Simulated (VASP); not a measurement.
A run of VASP 6.6.1:

INCAR

```
SYSTEM = RbH
PREC = Accurate
ENCUT = 450
EDIFF = 1E-6
ISMEAR = 0
SIGMA = 0.02
LREAL = .FALSE.
LASPH = .TRUE.
NELM = 100
ALGO = Fast
ISIF = 2
LWAVE = .FALSE.
LCHARG = .FALSE.
GGA = PE
```

Contents of KPOINTS:

```
regular mesh
0
G
  5 5 5
  0 0 0
```

File POSCAR:

```
RbH
1.0
    0.0000000000      3.0185000000      3.0185000000
    3.0185000000      0.0000000000      3.0185000000
    3.0185000000      3.0185000000      0.0000000000
Rb H
1 1
Direct
    0.0000000000      0.0000000000      0.0000000000
    0.5000000000      0.5000000000      0.5000000000
```

Potentials or basis: VASP PAW PBE potentials, release 64 (Rb_sv_GW, H_GW).

Launch:

```bash
$ cat potpaw_PBE.64/Rb_sv_GW/POTCAR potpaw_PBE.64/H_GW/POTCAR > POTCAR
$ mpirun -np 1 vasp_std > vasp.out
```

Hardware: 1 thread of AMD EPYC 7R43 64-Core Processor (Zen 3), with other jobs on the host.

Problem. Estimate the wall time of this run.

Solution. Wall time 32 s on 1 thread of AMD EPYC 7R43 64-Core Processor (Zen 3), with other jobs on the host, peak memory 0.13 GiB. Counts: scf iterations 25, k points 10.
